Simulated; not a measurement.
# GaMo4S8: from the start to rest

The start is GaMo4S8, a crystal from a database, its volume scaled a little. Where does it settle when we relax the atoms in a fixed cell, and what is it like there?

Method: DFT, r2SCAN, no spin polarisation, plane waves, PAW.

## (1) The system as given

Symmetry: F-43m, No. 216, cubic system. Conventional cell: a = 9.759 Å, b = 9.759 Å, c = 9.759 Å, α = 90.00°, β = 90.00°, γ = 90.00°. Mo (site symmetry 3m) is surrounded by 6 S at 2.35 to 2.60 Å. S (site symmetry 3m) is surrounded by 3 Mo at 2.35 Å. Around S (site symmetry 3m) lie 1 Ga at 2.28 Å and 3 Mo at 2.60 Å. Around Ga (site symmetry -43m) lie 4 S at 2.28 Å.

The coordinates stand in the input below.

The first density is read from a saved solution for the starting cell.

## (2) The relaxation

The input, input.yaml:

```yaml
crystal:
  lattice:
    - [0.0, 4.87926, 4.87926]
    - [4.87926, 0.0, 4.87926]
    - [4.87926, 4.87926, 0.0]
  atoms:
    - { symbol: Mo, position: [0.3974, 0.3974, 0.3974] }
    - { symbol: Mo, position: [0.8078, 0.3974, 0.3974] }
    - { symbol: Mo, position: [0.3974, 0.3974, 0.8078] }
    - { symbol: Mo, position: [0.3974, 0.8078, 0.3974] }
    - { symbol: S, position: [0.6343, 0.6343, 0.6343] }
    - { symbol: S, position: [0.0971, 0.6343, 0.6343] }
    - { symbol: S, position: [0.6343, 0.6343, 0.0971] }
    - { symbol: S, position: [0.6343, 0.0971, 0.6343] }
    - { symbol: S, position: [0.135, 0.135, 0.135] }
    - { symbol: S, position: [0.595, 0.135, 0.135] }
    - { symbol: S, position: [0.135, 0.135, 0.595] }
    - { symbol: S, position: [0.135, 0.595, 0.135] }
    - { symbol: Ga, position: [0.0, 0.0, 0.0] }
  symmetry: { tolerance: 0.0003 }
kpoints:
  mp_grid: { grid: [6, 6, 6], shift: [0, 0, 0] }
magnetization:
  spin_polarized: false
scf:
  occupations: { method: fermi_dirac, width: 0.0512 }
  lower_state_search: "off"
hamiltonian:
  pseudopotentials: { kind: paw }
  xc: r2scan
basis:
  ecutwfc: 500
  fft_grid_basis: typed
relax:
  max_steps: 40
  f_tol: 0.03
output:
  forces: true
  stress: true
  eigenvalues: true
  bader: true
  populations: true
  elf: true
  write_potential: true
  volumetric_format: npy
  dos:
    e_range: [-12, 8]
    de: 0.05
    projected: { site_lists: { Ga: [Ga], Mo: [Mo], S: [S] } }
  write_density: true
checkpoint:
  read: saved_state
```

On the command line:

```
> dft run input.yaml --threads 2 --pin off --max-ram 3584MiB --backend cpu --events-out ev --progress --plain --runs-dir out
```

Q: Predict the outcome of this session. Wanted: moves; energy gained; largest move; pressure left in the fixed cell; character; Bader charges.

The runs gave:

| quantity | value |
| --- | --- |
| moves | 2 |
| energy gained | 1.5 meV/atom |
| largest move | 0.02 Å (S) |
| space group (0.01 Å), before / after | F-43m / F-43m |
| pressure left in the fixed cell | 0.7 GPa |
| character | metal |
| density of states, mean within 0.25 eV of the Fermi level | 9.2 per eV per cell |
| Bader charges | Mo +1.28, S -0.91 to -0.70, Ga +1.31 e |

**Reading.** In the fixed cell the largest move of an atom is 0.02 Å; the energy fell by 1.5 meV per atom. The run held to 24 symmetry operations, so a lower structure without them is not ruled out. Bands cross the Fermi level: a metal; within 0.25 eV of the Fermi level the density of states averages 9.2 per eV per cell, mostly Mo d (79 %) and S p (15 %). Ga loses most charge (+1.31 e on average) and S gains most (-0.80 e).

Caveats: an odd count of electrons without spin polarisation forces a partly filled band; the SCF threshold is loose for a stress.

Run time: the run behind this (13 atoms in its input) took 3.7 min on 2 threads of Intel Xeon Platinum 8488C (Sapphire Rapids). The host was shared with other jobs. The program was a development build.
